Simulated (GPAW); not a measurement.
# HoSb (Fm-3m) in GPAW: equation of state with r2SCAN+D4

Aim: the equation of state of HoSb with r2SCAN+D4.

All numbers are computed with GPAW 26.7.0; they aren't measurements. Logs are shortened: lines on timing, memory, paths and dates and some standing lists are left out, and cuts for length are marked. The log counts tension as positive stress, the text compression.

### 1 The structure

The structure is cubic, space group Fm-3m (No. 225). Conventional cell: a = 6.130 Å, b = 6.130 Å, c = 6.130 Å, α = 90.00°, β = 90.00°, γ = 90.00°. Around Ho (site symmetry m-3m) lie 6 Sb at 3.06 Å. Sb (site symmetry m-3m) is surrounded by 6 Ho at 3.06 Å.

### 2 Equation of state, r2SCAN+D4, collinear spin, ferromagnetic start

run.py

```python
from ase.calculators.mixing import SumCalculator
from ase.eos import EquationOfState
from ase.io import Trajectory, read
from ase.units import GPa
from dftd4.ase import DFTD4
from gpaw import GPAW, PW

atoms = read('HoSb.xyz')
atoms.set_initial_magnetic_moments([4.0, 0.0])

traj = Trajectory('eos.traj', 'w')
volumes, energies = [], []
for x in [0.94, 0.96, 0.98, 1.0, 1.02, 1.04, 1.06]:
    a = atoms.copy()
    a.set_cell(atoms.cell * x**(1 / 3), scale_atoms=True)
    calc = GPAW(mode=PW(800),
                xc='MGGA_X_R2SCAN+MGGA_C_R2SCAN',
                kpts={'size': (5, 5, 5), 'gamma': True},
                occupations={'name': 'fermi-dirac', 'width': 0.05},
                nbands=33,
                convergence={'density': 1e-05, 'energy': 1e-05},
                maxiter=150,
                txt=f'eos-{x:.2f}.txt')
    a.calc = SumCalculator([calc, DFTD4(method='r2scan')])
    energies.append(a.get_potential_energy())
    volumes.append(a.get_volume())
    p = -a.get_stress()[:3].mean() / GPa
    calc.write(f'eos-{x:.2f}.gpw')
    traj.write(a)
    print(f'{x:.2f} {volumes[-1]:10.4f} A^3 {energies[-1]:14.6f} eV {p:9.3f} GPa', flush=True)

v0, e0, B = EquationOfState(volumes, energies, eos='birchmurnaghan').fit()
print(f'V0 = {v0:.4f} A^3, E0 = {e0:.6f} eV, B0 = {B / GPa:.2f} GPa')
```

HoSb.xyz

```xyz
2
Lattice="0.0000000000 3.0650000000 3.0650000000 3.0650000000 0.0000000000 3.0650000000 3.0650000000 3.0650000000 0.0000000000" Properties=species:S:1:pos:R:3 pbc="T T T"
Ho     0.0000000000      0.0000000000      0.0000000000
Sb     3.0650000000      3.0650000000      3.0650000000
```

Potentials or basis: GPAW PAW data sets (gpaw-data 1.2.1), pw.

Run with:

```console
> OMP_NUM_THREADS=1 python run.py
```

The log of the run:

```text
__  _  _
 | _ |_)|_||  |
 |__||  | ||/\| - 26.7.0

Input parameters:
  mode=PW(ecut=800.0),
  convergence={'density': 1e-05, 'energy': 1e-05},
  kpts=MonkhorstPack(size=(5, 5, 5), gamma=True),
  maxiter=150,
  nbands=33,
  occupations=Occupations(name='fermi-dirac', width=0.05),
  xc=XC(name='MGGA_X_R2SCAN+MGGA_C_R2SCAN')

Diagonalizing LCAO Hamiltonian
Converting LCAO to pw mode

                Sb

       Ho

Atoms  # Å, Bohr magnetons
|   | symbol |        x |        y |        z |    initial magnetic moments |
|---|--------|----------|----------|----------|-----------------------------|
| 0 |     Ho | 0.000000 | 0.000000 | 0.000000 | ( 0.0000,  0.0000,  4.0000) |
| 1 |     Sb | 3.002431 | 3.002431 | 3.002431 | ( 0.0000,  0.0000,  0.0000) |

Unit cell  # Å
| periodic |        x |        y |        z |  lengths |    angles |
|----------|----------|----------|----------|----------|-----------|
|      yes | 0.000000 | 3.002431 | 3.002431 | 4.246079 | 60.000000 |
|      yes | 3.002431 | 0.000000 | 3.002431 | 4.246079 | 60.000000 |
|      yes | 3.002431 | 3.002431 | 0.000000 | 4.246079 | 60.000000 |

Number of symmetries: 48
Symmetry operations  # r_c * U_cc + t_c -> r_c
|    | kind |            matrix            |
|----|------|------------------------------|
|  0 |  σ   |  1, 0, 0,  1, 0,-1,  1,-1, 0 |
|  1 |  C2  |  1, 0, 0,  1,-1, 0,  1, 0,-1 |
|  2 |  E   |  1, 0, 0,  0, 1, 0,  0, 0, 1 |
|  3 |  σ   |  1, 0, 0,  0, 0, 1,  0, 1, 0 |
|  4 |  C4  |  1, 0,-1,  1, 0, 0,  1,-1, 0 |
|  5 |  S6  |  1, 0,-1,  1,-1, 0,  1, 0, 0 |
|  6 |  σ   |  1, 0,-1,  0, 1,-1,  0, 0,-1 |
|  7 |  C3  |  1, 0,-1,  0, 0,-1,  0, 1,-1 |
|  8 |  S6  |  1,-1, 0,  1, 0, 0,  1, 0,-1 |
|  9 |  C4  |  1,-1, 0,  1, 0,-1,  1, 0, 0 |
| 10 |  C3  |  1,-1, 0,  0,-1, 1,  0,-1, 0 |
| 11 |  σ   |  1,-1, 0,  0,-1, 0,  0,-1, 1 |
| 12 |  σ   |  0, 1, 0,  1, 0, 0,  0, 0, 1 |
| 13 |  C4  |  0, 1, 0,  0, 1,-1, -1, 1, 0 |
| 14 |  C3  |  0, 1, 0,  0, 0, 1,  1, 0, 0 |
| 15 |  S6  |  0, 1, 0, -1, 1, 0,  0, 1,-1 |
| 16 |  C2  |  0, 1,-1,  1, 0,-1,  0, 0,-1 |
| 17 |  σ   |  0, 1,-1,  0, 1, 0, -1, 1, 0 |
| 18 |  S4  |  0, 1,-1,  0, 0,-1,  1, 0,-1 |
| 19 |  C4  |  0, 1,-1, -1, 1, 0,  0, 1, 0 |
| 20 |  C3  |  0, 0, 1,  1, 0, 0,  0, 1, 0 |
| 21 |  σ   |  0, 0, 1,  0, 1, 0,  1, 0, 0 |
| 22 |  S6  |  0, 0, 1,  0,-1, 1, -1, 0, 1 |
| 23 |  C4  |  0, 0, 1, -1, 0, 1,  0,-1, 1 |
| 24 |  S4  |  0, 0,-1,  1, 0,-1,  0, 1,-1 |
| 25 |  C3  |  0, 0,-1,  0, 1,-1,  1, 0,-1 |
| 26 |  C2  |  0, 0,-1,  0,-1, 0, -1, 0, 0 |
| 27 |  S6  |  0, 0,-1, -1, 0, 0,  0,-1, 0 |
| 28 |  S4  |  0,-1, 1,  1,-1, 0,  0,-1, 0 |
| 29 |  C4  |  0,-1, 1,  0, 0, 1, -1, 0, 1 |
| 30 |  C2  |  0,-1, 1,  0,-1, 0,  1,-1, 0 |
| 31 |  σ   |  0,-1, 1, -1, 0, 1,  0, 0, 1 |
| 32 |  C3  |  0,-1, 0,  1,-1, 0,  0,-1, 1 |
| 33 |  S6  |  0,-1, 0,  0, 0,-1, -1, 0, 0 |
| 34 |  S4  |  0,-1, 0,  0,-1, 1,  1,-1, 0 |
| 35 |  C2  |  0,-1, 0, -1, 0, 0,  0, 0,-1 |
| 36 |  C2  | -1, 1, 0,  0, 1, 0,  0, 1,-1 |
[... 100 lines left out ...]
    |   5s |  2.000 |     -12.815 |    1.154 |
    |   5p |  3.000 |      -4.830 |    1.233 |
    |   4d | 10.000 |     -33.514 |    1.196 |
    |    s |        |      14.396 |    1.154 |
    |    p |        |      22.381 |    1.233 |
    |    d |        |      -6.303 |    1.196 |

    Using partial waves for Sb as LCAO basis

Reference energy: -519588.517760  # eV

eigensolver:
  PPCG
  Converge bands: occupied
  niter=2

density mixing:
  MSR1-Mixer
  Pratt-step length: 0.05
  Maximum mixing coefficient: 0.75
  Old densities: 10
  SVD Regularization: 0.005
  Good broyden scale: 1.0
  Trust region scale: 1.0
  Backstep threshold: 4.0
  History deletion threshold: 6.0
  Fourier metric: weight=20.0, sigma=0.015

occupation numbers:
  Fermi-Dirac:
    width: 0.0500  # eV

poisson solver:
  ecut: 6400.0  # eV

xc functional:
  name: MGGA_X_R2SCAN+MGGA_C_R2SCAN with 2 nearest neighbor stencil

convergence criteria:
- Maximum integral of absolute [dens]ity change: 1e-05 electrons / valence electron
- Maximum [total energy] change in last 3 cyles: 1e-05 eV / valence electron
- Maximum integral of absolute [eigenst]ate change: 4e-08 eV^2 / valence electron
maximum number of iterations: 150

SCF iterations
|iter     | |      energy | eigst |  dens |  magmom |
|---------|-|-------------|-------|-------|---------|
|iter:   1| |  -53.123810 | +0.21 |       |  +3.8306|
|iter:   2| |  -36.331670 | -0.92 | -0.52 |  +3.6506|
|iter:   3| |  -36.600648 | -1.92 | -1.28 |  +3.6641|
|iter:   4| |  -36.966790 | -1.76 | -1.31 |  +3.9523|
|iter:   5| |  -36.744456 | -2.34 | -1.27 |  +3.8413|
|iter:   6| |  -36.752039 | -3.62 | -2.01 |  +3.8410|
|iter:   7| |  -36.764476 | -3.40 | -2.17 |  +3.8356|
|iter:   8| |  -36.795932 | -4.28 | -2.60 |  +3.8304|
|iter:   9| |  -36.988922 | -3.25 | -2.62 |  +3.8246|
|iter:  10| |  -37.006288 | -2.79 | -2.43 |  +3.8209|
|iter:  11| |  -37.017522 | -3.86 | -2.53 |  +3.8203|
|iter:  12| |  -37.018424 | -4.67 | -3.06 |  +3.8172|
|iter:  13| |  -37.018244 | -5.82 | -3.56 |  +3.8143|
|iter:  14| |  -37.018512c| -5.69 | -3.97 |  +3.8132|
|iter:  15| |  -37.018487c| -6.93 | -4.38 |  +3.8130|
|iter:  16| |  -37.018494c| -8.25c| -4.78 |  +3.8129|
|iter:  17| |  -37.018492c| -8.56c| -5.70c|  +3.8129|

Converged in 17 steps
Energy contributions relative to reference atoms: (reference = -519588.517760)

Energy contributions:
  Kinetic:         -50.056944
  Coulomb:          46.683477
  Zero:              0.777836
  External:          0.000000
  Xc:              -34.380093
  Entropy:          -0.085534
  Spinorbit:         0.000000
  ----------------------------
  Free energy:     -37.061259
  Extrapolated:    -37.018492

dipole moment: (-30.741138, -30.741138, -30.741138)  # |e|*Ang

Total magnetic moment: (0.000000, 0.000000, 3.812860)

Local magnetic moments
|        x |        y |        z |
|----------|----------|----------|
| 0.000000 | 0.000000 | 3.726592 |  # Ho   0
| 0.000000 | 0.000000 | 0.004493 |  # Sb   1

Fermi level: 8.146
Eigenvalues  # (at kpt = [0.000, 0.000, 0.000])
| band index |      eig [eV] | occ [0-1] |      eig [eV] | occ [0-1] |
|------------|---------------|-----------|---------------|-----------|
|          0 |       -41.901 |     1.000 |       -39.875 |     1.000 |
|        ... |               |           |               |           |
|          9 |        -2.307 |     1.000 |        -2.222 |     1.000 |
|         10 |         3.645 |     1.000 |         7.460 |     1.000 |
|         11 |         3.645 |     1.000 |         7.864 |     0.996 |
|         12 |         3.645 |     1.000 |         7.864 |     0.996 |
|         13 |         4.510 |     1.000 |         7.864 |     0.996 |
|         14 |         4.510 |     1.000 |         8.118 |     0.636 |
[... 8 lines left out ...]
|         23 |        10.723 |     0.000 |        11.301 |     0.000 |
|         24 |        10.723 |     0.000 |        11.301 |     0.000 |
|        ... |               |           |               |           |
|         32 |        22.495 |     0.000 |        22.829 |     0.000 |

No gap
No difference between direct/indirect transitions

Stress tensor  # eV/Ang^3
|         x |         y |         z |
|-----------|-----------|-----------|
| -0.048321 |  0.000000 | -0.000000 |
|  0.000000 | -0.048321 |  0.000000 |
| -0.000000 |  0.000000 | -0.048321 |

# Writing to eos-0.94.gpw (mode='')
```

eos-0.98.txt:

```text
SCF iterations
|iter     | |      energy | eigst |  dens |  magmom |
|---------|-|-------------|-------|-------|---------|
|iter:   1| |  -53.813151 | +0.21 |       |  +3.8306|
|iter:   2| |  -36.419605 | -0.92 | -0.52 |  +3.6504|
|iter:   3| |  -36.691188 | -1.91 | -1.30 |  +3.6591|
[... 61 lines left out ...]
|        ... |               |           |               |           |
|         32 |        21.585 |     0.000 |        21.911 |     0.000 |

No gap
No difference between direct/indirect transitions

Stress tensor  # eV/Ang^3
|         x |         y |         z |
|-----------|-----------|-----------|
| -0.027840 |  0.000000 | -0.000000 |
|  0.000000 | -0.027840 | -0.000000 |
| -0.000000 | -0.000000 | -0.027840 |

# Writing to eos-0.98.gpw (mode='')
```

Run time: 13 min. Hardware: 1 thread of AMD EPYC 9R14 (Zen 4), shared host; peak memory 4.7 GiB.

Results:

| Item | Value |
| --- | --- |
| Equilibrium volume | 29.96 Å³/atom (rough: see the caveat) |
| Bulk modulus | 57 GPa (rough) |

Energy against volume, from the lowest point:
```csv
volume (Å³/atom),energy (meV/atom)
27.066,58.79
27.642,36.48
28.217,19.89
28.793,8.63
29.369,2.16
29.945,0.00
30.521,1.77
```

Caveat: one-centre terms of the f shell are cut off; the magnetic or orbital state may not be the lowest; the PAW data sets were made with another functional, which shifts forces and pressure a little; spin-orbit coupling is left out, which moves the levels of the heavy elements; without U or exact exchange the f levels are misplaced, which can shift volumes.
